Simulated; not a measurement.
## Hf on an Al site in AlN

All numbers are calculated (PBEsol, collinear spin where a state has unpaired electrons to hold, no spin-orbit coupling; PAW set soft_2, 420 eV, k-mesh 2×2×2 shifted by half a step), not measured.

The relaxed host crystal (Kohn–Sham gap 4.09 eV over the whole zone):

```cif
data_structure
_symmetry_space_group_name_H-M 'P 1'
_symmetry_Int_Tables_number 1
_cell_length_a 3.1138
_cell_length_b 3.1138
_cell_length_c 4.9836
_cell_angle_alpha 90.000
_cell_angle_beta 90.000
_cell_angle_gamma 120.000
_cell_volume 41.85
loop_
_atom_site_label
_atom_site_type_symbol
_atom_site_fract_x
_atom_site_fract_y
_atom_site_fract_z
_atom_site_occupancy
Al1 Al 0.66667 0.33333 0.49902 1
Al2 Al 0.33333 0.66667 0.99902 1
N1 N 0.66667 0.33333 0.88098 1
N2 N 0.33333 0.66667 0.38098 1
```

Supercell of 36 atoms, rows of the matrix [[-2,-1,-1],[1,2,-1],[1,-1,-1]] times the cell vectors; Hf on an Al site at (0.667, 0.333, 0.499) in fractions of the cell above. Atoms are relaxed at the host's cell; charged cells sit in a uniform background.

Distances from the Hf atom (Å), by shell of the perfect crystal:

| shell | perfect crystal | charge +1 | charge 0 |
| --- | --- | --- | --- |
| 4 N | 1.89 | 2.02 (2.01 to 2.03) | 2.05 (2.03 to 2.10) |
| 6 Al | 3.07 | 3.13 (3.09 to 3.16) | 3.12 (3.07 to 3.18) |
| 1 N | 3.08 | 2.96 | 2.92 |
| 6 Al | 3.11 | 3.16 | 3.14 |

```csv
charge,moment of the cell (μB),moment on Hf (μB),gap of the cell on the mesh (eV),carriers
+1,0.00,0.00,4.69,none in the bands
0,0.50,0.06,0.00,in a band of the host or near its edge
```

On this mesh the host's own supercell has a gap of 5.15 eV.

At charge 0 a carrier lies in a band of the host or at its edge (levels aligned by the semicore states), so it isn't shown to be bound to the defect (semilocal functionals spread carriers too far and can miss a bound one), and no level is taken from that state.

No formation energy is given, since the neutral cell holds a carrier in a band.

Relaxed cell at charge +1:

```
AlN Hf_Al charge 1
1.0
    -4.6707   -2.6966   -4.9836
     0.0000    5.3932   -4.9836
     4.6707   -2.6966   -4.9836
Hf Al N
1 17 18
Direct
  0.2819 0.9486 0.2819
  0.2772 0.2823 0.9401
  0.9401 0.9438 0.6156
  0.2772 0.6068 0.6156
  0.9401 0.2823 0.2772
  0.6156 0.9438 0.9401
  0.9442 0.6109 0.9442
  0.6103 0.2770 0.6103
  0.6156 0.6068 0.2772
  0.2221 0.8888 0.8835
  0.2208 0.2283 0.5617
  0.8835 0.8888 0.2221
  0.2221 0.5502 0.2221
  0.8884 0.2228 0.8884
  0.5617 0.8875 0.5617
  0.8884 0.5550 0.5562
  0.5617 0.2283 0.2208
  0.5562 0.5550 0.8884
  0.1458 0.8125 0.1458
  0.1504 0.1503 0.8197
  0.8197 0.8170 0.4836
  0.1504 0.4864 0.4836
  0.8197 0.1503 0.1504
  0.4836 0.8170 0.8197
  0.8171 0.4838 0.8171
  0.4802 0.1468 0.4802
  0.4836 0.4864 0.1504
  0.4400 0.1066 0.0827
  0.4290 0.4273 0.7606
  0.0827 0.1066 0.4400
  0.4400 0.7493 0.4400
  0.0947 0.4268 0.0947
  0.7606 0.0957 0.7606
  0.0947 0.7614 0.7602
  0.7606 0.4273 0.4290
  0.7602 0.7614 0.0947
```

Caveats: semilocal functionals make gaps too small, which shifts levels too; small supercell, so energies and levels can be off by tenths of an eV; the atoms kept the symmetry of the start, so a distorted state could lie lower.

Cost: 6 of the runs behind this needed 1.1 to 38 s of wall time each (median 4.7 s), on 8 threads of Arm Neoverse V1. Of these: PBEsol single point (36 atoms), 2.3 s; PBEsol cell relaxation (4 atoms), 2.8 s; PBEsol phonon run, 6.5 s; PBEsol relaxation (2 runs, 36 atoms), 12 to 38 s each. Launch command: `dft run input.yaml --threads 8 --pin off --max-ram 16384MiB --backend cpu --events-out ev --progress --plain --runs-dir out`. Each time covers all that its run computed. The machines were shared, and the program was a development build.
